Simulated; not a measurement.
# HgTe (I-4m2): reference runs

Aim: a first look at HgTe with PBE, on the cell as given and on a disturbed one, and energy against volume gives the equilibrium volume and stiffness.

Program: an electronic-structure code. These are calculated values, not measurements. Logs are shortened: lines on timing, memory, paths and dates and some standing lists are left out, and cuts for length are marked.

**1. The structure**

It takes space group I-4m2 (No. 119, tetragonal). Conventional cell: a = 6.091 Å, b = 6.091 Å, c = 3.119 Å, α = 90.00°, β = 90.00°, γ = 90.00°. Around Hg (site symmetry -4m2) lie 2 Hg at 3.12 Å and 4 Te at 3.14 Å. Around Te (site symmetry -4m2) lie 2 Te at 3.12 Å and 4 Hg at 3.14 Å.

Measurements of this composition are mostly on another form, of space group No. 216.

**2. Single point, PBE**

input.yaml reads:

```yaml
crystal:
  lattice:
    - [-3.045603, 3.045603, 1.55941]
    - [3.045603, -3.045603, 1.55941]
    - [3.045603, 3.045603, -1.55941]
  atoms:
    - { symbol: Hg, position: [0.75, 0.25, 0.5] }
    - { symbol: Te, position: [0.0, 0.0, 0.0] }
hamiltonian:
  xc: pbe
  pseudopotentials: { kind: paw }
kpoints:
  mp_grid: { grid: [10, 10, 10] }
scf:
  occupations: { method: fermi_dirac, width: 0.05 }
output:
  forces: true
  stress: true
  eigenvalues: true
```

Potentials or basis: built-in PAW.

The run is started by

```bash
$ dft run input.yaml --threads 2 --pin off --max-ram 5120MiB --backend cpu --events-out ev --progress --plain --runs-dir out
```

Standard output:

```text
Warning: RAYON_NUM_THREADS=2 ignored (pool sized by the plan → 2); use --threads N
Engine: dft, x86_64-unknown-linux-gnu
Pseudopotentials: kind: paw
Pseudopotential: Hg, paw, valence charge 20, recommended cutoff 420 eV (normal), Hg.paw
Pseudopotential: Te, paw, valence charge 16, recommended cutoff 420 eV (normal), Te.paw
Functional definition: PBE
  parameter kappa = 0.804
  parameter beta = 0.06672455060314922
  exchange = pbe_x(kappa = kappa, mu = beta*pi^2/3)
  correlation = pbe_c(beta = beta)
Crystal: 2 atoms, lattice volume = 57.858 Å³
Basis set: ecut = 420 eV, 1133 PW (Γ), exchange–correlation on 64×64×64 points (8 copies of the dense FFT grid, shifted against one another)
Bands: 22, of which v1, the nominal top of the filled ones, is band 18 counted from 1 (17 counted from 0)
Symmetry: 8 space group operations
Space group: I-4m2 (ITA 119), of the structure as read, at distance tolerance 3.9e-5 Å
k-points: 102 of 1000 (time reversal used)
Non-local potential: Hg, projectors of the file, l = 0: 3, l = 1: 2, l = 2: 2, l = 3: 1
Non-local potential: Te, projectors of the file, l = 0: 2, l = 1: 2, l = 2: 2, l = 3: 2
PAW form: soft (Blöchl's): semilocal exchange-correlation on the pseudo side does not see the compensation charge
PAW one-centre angular grid: Hg, 590 points (default); XC on 64 Gauss nodes
PAW one-centre angular grid: Te, 590 points (default); XC on 64 Gauss nodes
Initial density: superposition of atomic densities (neutral atoms: chi_scale 0, normalization atom), corrected by the library's trained network
Initial wavefunctions: pseudopotential atomic-orbital guess
Functional: x = pbe(κ = 0.804, μ = 0.2195149727645171), c = pbe(β = 0.06672455060314922)
SCF iter   1: F=—  HF=-20793.344609 eV  |F-HF|=—  |Δ(HF+E_count)|=         —  Δρ=2.91e-3  dr2=1.12e-2  ethr=1.77e-3  ⟨swp⟩=6.1  Hψ=10413  notcnv=0
preconditioner: auto → Kerker (q_TF=auto, 2.521 Å⁻¹)  [metal: Δε(μ)=0.008 eV  Ē_g=10.111 eV  σ=0.050 eV  W_gap=0.04  n_scr=16 (ndim 8)  ℏωp=20.7 eV  f_vac=0.000  D(μ)=1.16/eV (n_scr^D=4)]
SCF iter   2: F=—  HF=-20793.342924 eV  |F-HF|=—  |Δ(HF+E_count)|=   1.68e-3  Δρ=1.77e-3  dr2=4.45e-3  ethr=3.12e-5  ⟨swp⟩=1.9  Hψ=3603  notcnv=0
SCF iter   3: F=—  HF=-20793.341669 eV  |F-HF|=—  |Δ(HF+E_count)|=   1.26e-3  Δρ=3.59e-4  dr2=8.98e-5  ethr=1.24e-5  ⟨swp⟩=2.0  Hψ=3049  notcnv=0
SCF iter   4: F=—  HF=-20793.341682 eV  |F-HF|=—  |Δ(HF+E_count)|=   1.34e-5  Δρ=1.39e-4  dr2=1.45e-5  ethr=2.49e-7  ⟨swp⟩=2.0  Hψ=2744  notcnv=0
SCF iter   5: F=—  HF=-20793.341684 eV  |F-HF|=—  |Δ(HF+E_count)|=   2.00e-6  Δρ=3.92e-5  dr2=1.36e-6  ethr=4.04e-8  ⟨swp⟩=2.1  Hψ=3217  notcnv=0
SCF iter   6: F=-20793.341685 eV  HF=-20793.341685 eV  |F-HF|=1.05e-9  |Δ(HF+E_count)|=   2.99e-7  Δρ=9.93e-6  dr2=8.48e-8  ethr=2.78e-10  ⟨swp⟩=4.8  Hψ=10612  notcnv=0
SCF 1 converged in 6 iterations: F = -20793.341685 eV  dr2 = 8.48e-8
SCF converged after 6 iterations
Free energy (F): -20793.341685 eV
Harris-Foulkes:  -20793.341685 eV  (|F-HF|=1.05e-9)
Internal energy: -20793.331746 eV  (E = F + TS)
E sigma→0 (E₀):  -20793.336715 eV
Entropy (-TS):   -0.009939 eV (-4.969 meV/atom)
Fermi energy:    10.999742 eV
--- Per-component energies (eV) ---
  E_band       = -685.939666
  E_kinetic    = 783.367179
  E_local      = -3994.704898  (includes V_loc(G=0)·N_el)
  E_nonlocal   = -237.701739
  E_hartree    = 1975.188568
  E_xc         = -344.190940
  E_vxc        = -365.688715  (∫ρ·V_xc dr)
  E_paw        = -14606.787161  (= ΣΔE_a)
  E_vpaw       = -821.592032  (= ΣTr[D̂ρ^β])
  E_aug_tail   = 0.000747  (compensation charges beyond the density's cutoff)
  E_ewald      = -4368.503501
  E_smearing   = -0.009939  (= −TS)
  E_closure    = -0.000000  (closes the sum)
  Σ components = -20793.341685   (vs F -20793.341685, Δ=0.00e0)
--- Forces (eV/Å), atoms counted from 1 ---
  atom   1  Hg    -0.00000000     0.00000000    -0.00000000
  atom   2  Te     0.00000000     0.00000000    -0.00000000
  max |Σ_I F_I| component: 6.95e-18 eV/Å
--- Stress (GPa, compression-positive) ---
       -1.532734       0.000000       0.000000
        0.000000      -1.532734       0.000000
        0.000000       0.000000       2.977743
  P = ⅓ Tr σ = -0.0292 GPa (-0.292 kbar)
--- Band table (eV; the first three rows and the last of 102) ---
  k-point 0: bands = ["-103.6599", "-52.1201", "-52.1003", "-52.1003", "-25.9902", "-25.9245", "-25.9245", "-25.8895", "-25.8876", "-1.4045", "3.5767", "4.2811", "4.3584", "4.7798", "4.7798", "7.5779", "8.5988", "8.5988", "14.5142", "15.6750", "17.9056", "17.9056"]
  k-point 1: bands = ["-103.6599", "-52.1201", "-52.1003", "-52.1003", "-25.9902", "-25.9245", "-25.9245", "-25.8894", "-25.8876", "-1.3627", "3.5746", "4.2845", "4.3237", "4.7791", "4.7861", "6.9213", "8.7159", "9.2708", "14.4824", "15.7373", "17.3603", "17.5674"]
  k-point 2: bands = ["-103.6599", "-52.1201", "-52.1003", "-52.1003", "-25.9902", "-25.9245", "-25.9244", "-25.8892", "-25.8876", "-1.2475", "3.5680", "4.2393", "4.2797", "4.7777", "4.8005", "6.0434", "9.0395", "10.2139", "14.3975", "15.4760", "16.3207", "17.4909"]
  k-point 101: bands = ["-103.6599", "-52.1201", "-52.1003", "-52.1003", "-25.9901", "-25.9243", "-25.9243", "-25.8882", "-25.8880", "-0.7949", "3.5391", "4.5689", "4.8097", "4.8097", "4.8489", "6.6442", "6.7250", "6.7250", "14.1823", "18.4089", "19.0342", "19.0342"]
```

Wall time 2.7 s (2 threads of Intel Xeon 6975P-C (Granite Rapids), shared host); peak memory 0.49 GiB.

What came out:

```
Free energy            : -20793.3417 eV
Pressure               : 0.0 GPa
Band gap on the k mesh : none (metal or under the smearing width)
```

Stress tensor (GPa, compression positive):
```
-1.53  0.00  0.00
 0.00 -1.53  0.00
 0.00  0.00  2.98
```

**3. Single point, PBE (atoms moved at random, drawn with an rms of 0.05 Å)**

Changes to input.yaml since step 2:

```diff
@@ -6,4 +6,4 @@
   atoms:
-    - { symbol: Hg, position: [0.75, 0.25, 0.5] }
-    - { symbol: Te, position: [0.0, 0.0, 0.0] }
+    - { symbol: Hg, position: [0.758644, 0.254325, 0.504302] }
+    - { symbol: Te, position: [-0.004947, -0.003037, -0.001752] }
 hamiltonian:
@@ -19 +19,5 @@
   eigenvalues: true
+  write_density: true
+  write_potential: true
+  elf: true
+  volumetric_format: npy
```

Potentials or basis: built-in PAW.

The run is started by

```bash
$ dft run input.yaml --threads 2 --pin off --max-ram 5120MiB --backend cpu --events-out ev --progress --plain --runs-dir out
```

Run time: 16 s. Hardware: 2 threads of Intel Xeon 6975P-C (Granite Rapids), shared host; peak memory 0.87 GiB.

The run converged. Its results:

```yaml
Free_energy: -20793.3407 eV
Pressure: 0.0 GPa
Largest_force: 0.050 eV/Å
Band_gap_on_the_k_mesh: none (metal or under the smearing width)
```

Forces on the atoms (eV/Å):
```
Hg   0.001 -0.050 -0.003
Te  -0.001  0.050  0.003
```

Stress tensor (GPa, compression positive):
```
-1.56  0.00  0.00
 0.00 -1.46 -0.02
 0.00 -0.02  2.99
```

Levels at points of the mesh, in eV from the Fermi level:
```
              k point  band 14  band 15  band 16  band 17  band 18  band 19  band 20  band 21  band 22
   (0.00, 0.00, 0.00)    -6.22    -6.22    -3.42    -2.41    -2.39     3.51     4.67     6.90     6.92
  (0.00, 0.00, -0.50)    -6.20    -6.17    -6.07    -0.87     1.51     2.02     2.90     3.47     9.01
  (0.00, -0.50, 0.00)    -6.44    -6.21    -4.49    -1.92    -1.04    -0.07     3.20     3.81     5.90
 (0.00, -0.50, -0.50)    -6.44    -6.21    -4.51    -1.92    -1.12    -0.13     3.21     3.94     6.03
  (-0.50, 0.00, 0.00)    -6.44    -6.16    -4.51    -1.90    -1.07    -0.15     3.25     3.86     5.89
 (-0.50, 0.00, -0.50)    -6.44    -6.21    -4.49    -1.92    -1.04    -0.07     3.20     3.81     5.90
 (-0.50, -0.50, 0.00)    -6.20    -6.17    -6.07    -0.87     1.51     2.01     2.90     3.47     9.01
(-0.50, -0.50, -0.50)    -6.19    -6.15    -4.42    -4.28    -4.21     3.18     7.41     8.04     8.04
```

**4. Single point, PBE, 27.19 Å³/atom (volume scaled by 0.94)**

input.yaml reads:

```yaml
crystal:
  lattice:
    - [-2.9834303915, 2.9834303915, 1.5275763738]
    - [2.9834303915, -2.9834303915, 1.5275763738]
    - [2.9834303915, 2.9834303915, -1.5275763738]
  atoms:
    - { symbol: Hg, position: [0.75, 0.25, 0.5] }
    - { symbol: Te, position: [0.0, 0.0, 0.0] }
hamiltonian:
  xc: pbe
  pseudopotentials: { kind: paw }
kpoints:
  mp_grid: { grid: [10, 10, 10] }
scf:
  occupations: { method: fermi_dirac, width: 0.05 }
output:
  forces: true
  stress: true
  eigenvalues: true
```

The run is started by

```bash
$ dft run input.yaml --threads 2 --pin off --max-ram 5120MiB --backend cpu --events-out ev --progress --plain --runs-dir out
```

It took 2.3 s on 2 threads of Intel Xeon 6975P-C (Granite Rapids), shared host; peak memory 0.48 GiB.

It converged, with:

- Free energy: -20793.3117 eV
- Pressure: 3.0 GPa
- Band gap on the k mesh: none (metal or under the smearing width)

**5. Single point, PBE, 27.77 Å³/atom (volume scaled by 0.96)**

input.yaml reads:

```yaml
crystal:
  lattice:
    - [-3.0044411569, 3.0044411569, 1.5383343083]
    - [3.0044411569, -3.0044411569, 1.5383343083]
    - [3.0044411569, 3.0044411569, -1.5383343083]
  atoms:
    - { symbol: Hg, position: [0.75, 0.25, 0.5] }
    - { symbol: Te, position: [0.0, 0.0, 0.0] }
hamiltonian:
  xc: pbe
  pseudopotentials: { kind: paw }
kpoints:
  mp_grid: { grid: [10, 10, 10] }
scf:
  occupations: { method: fermi_dirac, width: 0.05 }
output:
  forces: true
  stress: true
  eigenvalues: true
  write_density: true
  write_potential: true
  elf: true
  volumetric_format: npy
```

Potentials or basis: built-in PAW.

The run is started by

```bash
$ dft run input.yaml --threads 2 --pin off --max-ram 5120MiB --backend cpu --events-out ev --progress --plain --runs-dir out
```

Standard output:

```text
Warning: RAYON_NUM_THREADS=2 ignored (pool sized by the plan → 2); use --threads N
Engine: dft, x86_64-unknown-linux-gnu
Pseudopotentials: kind: paw
Pseudopotential: Hg, paw, valence charge 20, recommended cutoff 420 eV (normal), Hg.paw
Pseudopotential: Te, paw, valence charge 16, recommended cutoff 420 eV (normal), Te.paw
Functional definition: PBE
  parameter kappa = 0.804
  parameter beta = 0.06672455060314922
  exchange = pbe_x(kappa = kappa, mu = beta*pi^2/3)
  correlation = pbe_c(beta = beta)
Crystal: 2 atoms, lattice volume = 55.544 Å³
Basis set: ecut = 420 eV, 1117 PW (Γ), exchange–correlation on 64×64×64 points (8 copies of the dense FFT grid, shifted against one another)
Bands: 22, of which v1, the nominal top of the filled ones, is band 18 counted from 1 (17 counted from 0)
[... 39 lines left out ...]
  E_smearing   = -0.010171  (= −TS)
  E_closure    = -0.000000  (closes the sum)
  Σ components = -20793.329085   (vs F -20793.329085, Δ=0.00e0)
--- Forces (eV/Å), atoms counted from 1 ---
  atom   1  Hg    -0.00000000     0.00000000     0.00000000
  atom   2  Te     0.00000000     0.00000000     0.00000000
  max |Σ_I F_I| component: 5.42e-18 eV/Å
--- Stress (GPa, compression-positive) ---
        0.085727       0.000000       0.000000
        0.000000       0.085727       0.000000
        0.000000       0.000000       5.387521
  P = ⅓ Tr σ = 1.8530 GPa (18.530 kbar)
--- Band table (eV; the first three rows and the last of 102) ---
  k-point 0: bands = ["-103.0554", "-51.5123", "-51.4960", "-51.4960", "-25.3475", "-25.2728", "-25.2728", "-25.2405", "-25.2391", "-0.9590", "4.0984", "4.8478", "4.9396", "5.4059", "5.4059", "8.2845", "9.1699", "9.1699", "15.4417", "16.3401", "18.7440", "18.7440"]
  k-point 1: bands = ["-103.0554", "-51.5123", "-51.4960", "-51.4960", "-25.3475", "-25.2728", "-25.2728", "-25.2405", "-25.2391", "-0.9130", "4.0958", "4.8508", "4.8999", "5.4048", "5.4131", "7.5390", "9.2972", "9.9299", "15.4062", "16.4154", "18.1748", "18.3864"]
  k-point 2: bands = ["-103.0554", "-51.5123", "-51.4960", "-51.4960", "-25.3475", "-25.2728", "-25.2727", "-25.2402", "-25.2391", "-0.7857", "4.0875", "4.8041", "4.8416", "5.4022", "5.4294", "6.6042", "9.6484", "10.9290", "15.3118", "16.2073", "17.0900", "18.2513"]
  k-point 101: bands = ["-103.0554", "-51.5123", "-51.4961", "-51.4961", "-25.3474", "-25.2725", "-25.2725", "-25.2396", "-25.2389", "-0.2853", "4.0548", "5.1734", "5.4383", "5.4383", "5.4997", "7.1860", "7.1860", "7.2143", "15.0742", "19.1877", "20.0063", "20.0063"]
```

rho_z.tsv:

```text
# z_ang	rho[e/angstrom^3]
# format = dft-planar-average/11
# lattice	-3.004441157	3.004441157	1.538334308
# lattice	3.004441157	-3.004441157	1.538334308
# lattice	3.004441157	3.004441157	-1.538334308
# sites	2
# site	80	0.000000000	3.004441157	0.769167154
# site	52	0.000000000	0.000000000	0.000000000
0.000000	1.156865e0
0.141213	1.085922e0
0.282427	8.995542e-1
0.423640	6.642337e-1
0.564853	4.528141e-1
0.706067	3.111240e-1
[... 24 lines left out ...]
4.236401	8.995542e-1
4.377615	1.085922e0
```

v_z.tsv:

```text
# z_ang	v_es[eV]	v_tot[eV]
# format = dft-planar-average/11
# xc	pbe
# density_cutoff_ev	1680
# datasets	Hg=:simpson_from_first_knot:soft	Te=:simpson_from_first_knot:soft
# lattice	-3.004441157	3.004441157	1.538334308
# lattice	3.004441157	-3.004441157	1.538334308
# lattice	3.004441157	3.004441157	-1.538334308
# sites	2
# site	80	0.000000000	3.004441157	0.769167154
# site	52	0.000000000	0.000000000	0.000000000
0.000000	1.247280e1	1.639446e0
0.141213	1.208004e1	1.296222e0
0.282427	1.109719e1	4.729371e-1
0.423640	9.985411e0	-3.701283e-1
0.564853	9.227358e0	-7.839921e-1
0.706067	9.123193e0	-5.368986e-1
[... 24 lines left out ...]
4.236401	1.109719e1	4.729371e-1
4.377615	1.208004e1	1.296222e0
```

It took 3.3 s on 2 threads of Intel Xeon 6975P-C (Granite Rapids), shared host; peak memory 0.49 GiB.

Results:

```
Free energy            : -20793.3291 eV
Pressure               : 1.9 GPa
Band gap on the k mesh : none (metal or under the smearing width)
```

**6. Single point, PBE, 28.35 Å³/atom (volume scaled by 0.98)**

input.yaml reads:

```yaml
crystal:
  lattice:
    - [-3.0251620955, 3.0251620955, 1.5489438457]
    - [3.0251620955, -3.0251620955, 1.5489438457]
    - [3.0251620955, 3.0251620955, -1.5489438457]
  atoms:
    - { symbol: Hg, position: [0.75, 0.25, 0.5] }
    - { symbol: Te, position: [0.0, 0.0, 0.0] }
hamiltonian:
  xc: pbe
  pseudopotentials: { kind: paw }
kpoints:
  mp_grid: { grid: [10, 10, 10] }
scf:
  occupations: { method: fermi_dirac, width: 0.05 }
output:
  forces: true
  stress: true
  eigenvalues: true
```

Potentials or basis: built-in PAW.

The run is started by

```bash
$ dft run input.yaml --threads 2 --pin off --max-ram 5120MiB --backend cpu --events-out ev --progress --plain --runs-dir out
```

Wall time 2.4 s (2 threads of Intel Xeon 6975P-C (Granite Rapids), shared host); peak memory 0.49 GiB.

It converged, with:

```
Free energy            : -20793.3388 eV
Pressure               : 0.9 GPa
Band gap on the k mesh : none (metal or under the smearing width)
```

**7. Single point, PBE, 28.93 Å³/atom**

Changes to input.yaml since step 6:

```diff
@@ -2,5 +2,5 @@
   lattice:
-    - [-3.0251620955, 3.0251620955, 1.5489438457]
-    - [3.0251620955, -3.0251620955, 1.5489438457]
-    - [3.0251620955, 3.0251620955, -1.5489438457]
+    - [-3.045603, 3.045603, 1.55941]
+    - [3.045603, -3.045603, 1.55941]
+    - [3.045603, 3.045603, -1.55941]
   atoms:
```

The run is started by

```bash
$ dft run input.yaml --threads 2 --pin off --max-ram 5120MiB --backend cpu --events-out ev --progress --plain --runs-dir out
```

Wall time 2.4 s (2 threads of Intel Xeon 6975P-C (Granite Rapids), shared host); peak memory 0.49 GiB.

Results (log left out):

```
Free energy            : -20793.3417 eV
Pressure               : 0.0 GPa
Band gap on the k mesh : none (metal or under the smearing width)
```

**8. Single point, PBE, 29.51 Å³/atom (volume scaled by 1.02)**

Changes to input.yaml since step 7:

```diff
@@ -2,5 +2,5 @@
   lattice:
-    - [-3.045603, 3.045603, 1.55941]
-    - [3.045603, -3.045603, 1.55941]
-    - [3.045603, 3.045603, -1.55941]
+    - [-3.0657731441, 3.0657731441, 1.5697375195]
+    - [3.0657731441, -3.0657731441, 1.5697375195]
+    - [3.0657731441, 3.0657731441, -1.5697375195]
   atoms:
```

The run is started by

```bash
$ dft run input.yaml --threads 2 --pin off --max-ram 5120MiB --backend cpu --events-out ev --progress --plain --runs-dir out
```

Wall time 2.6 s (2 threads of Intel Xeon 6975P-C (Granite Rapids), shared host); peak memory 0.49 GiB.

Results (log left out):

* Free energy: -20793.3386 eV
* Pressure: -0.8 GPa
* Band gap on the k mesh: none (metal or under the smearing width)

**9. Single point, PBE, 30.09 Å³/atom (volume scaled by 1.04)**

input.yaml reads:

```yaml
crystal:
  lattice:
    - [-3.0856813198, 3.0856813198, 1.5799309059]
    - [3.0856813198, -3.0856813198, 1.5799309059]
    - [3.0856813198, 3.0856813198, -1.5799309059]
  atoms:
    - { symbol: Hg, position: [0.75, 0.25, 0.5] }
    - { symbol: Te, position: [0.0, 0.0, 0.0] }
hamiltonian:
  xc: pbe
  pseudopotentials: { kind: paw }
kpoints:
  mp_grid: { grid: [10, 10, 10] }
scf:
  occupations: { method: fermi_dirac, width: 0.05 }
output:
  forces: true
  stress: true
  eigenvalues: true
  write_density: true
  write_potential: true
  elf: true
  volumetric_format: npy
```

Potentials or basis: built-in PAW.

The run is started by

```bash
$ dft run input.yaml --threads 2 --pin off --max-ram 5120MiB --backend cpu --events-out ev --progress --plain --runs-dir out
```

Wall time 3.5 s (2 threads of Intel Xeon 6975P-C (Granite Rapids), shared host); peak memory 0.49 GiB.

The run converged. Its results:

```yaml
Free_energy: -20793.3303 eV
Pressure: -1.5 GPa
Band_gap_on_the_k_mesh: none (metal or under the smearing width)
```

**10. Single point, PBE, 30.66 Å³/atom (volume scaled by 1.06)**

input.yaml reads:

```yaml
crystal:
  lattice:
    - [-3.1053358708, 3.1053358708, 1.5899944314]
    - [3.1053358708, -3.1053358708, 1.5899944314]
    - [3.1053358708, 3.1053358708, -1.5899944314]
  atoms:
    - { symbol: Hg, position: [0.75, 0.25, 0.5] }
    - { symbol: Te, position: [0.0, 0.0, 0.0] }
hamiltonian:
  xc: pbe
  pseudopotentials: { kind: paw }
kpoints:
  mp_grid: { grid: [10, 10, 10] }
scf:
  occupations: { method: fermi_dirac, width: 0.05 }
output:
  forces: true
  stress: true
  eigenvalues: true
```

The run is started by

```bash
$ dft run input.yaml --threads 2 --pin off --max-ram 5120MiB --backend cpu --events-out ev --progress --plain --runs-dir out
```

Run time: 2.6 s. Hardware: 2 threads of Intel Xeon 6975P-C (Granite Rapids), shared host; peak memory 0.49 GiB.

It converged, with:

```
Free energy            : -20793.3173 eV
Pressure               : -2.1 GPa
Band gap on the k mesh : none (metal or under the smearing width)
```

**11. Equation of state, PBE**

Potentials or basis: built-in PAW.

This step only gathers the single runs of the series.

Results:

- Equilibrium volume: 28.91 Å³/atom
- Bulk modulus at fixed shape and positions: 41 GPa
- Pressure derivative of the bulk modulus: 5.4

Energy against volume, from the lowest point:
```csv
volume (Å³/atom),energy (meV/atom)
27.193,15.00
27.772,6.30
28.351,1.45
28.929,0.00
29.508,1.54
30.086,5.70
30.665,12.18
```

Caveat: the cell was scaled at fixed shape and fractional positions, which overstates the stiffness of a crystal with free parameters, most of all of layers and chains. Spin-orbit coupling is left out, which matters for the levels of Hg, Te.

**12. Summary**

| task | cell | gap on the mesh (eV) | pressure (GPa) |
| --- | --- | --- | --- |
| single point | as given | none | 0.0 |
| single point | atoms moved at random, drawn with an rms of 0.05 Å | none | 0.0 |
| equation of state | as given | - | - |

Alike in all rows: level PBE; potentials or basis built-in PAW; no spin polarisation; k mesh 10 × 10 × 10; cutoff (eV) 420; smearing fermi-dirac 0.05 eV.

Caveats: the cell was scaled at fixed shape and fractional positions, which overstates the stiffness of a crystal with free parameters, most of all of layers and chains (some runs).

Total energies depend on the potentials used, so only differences within one code and one set of settings carry meaning.
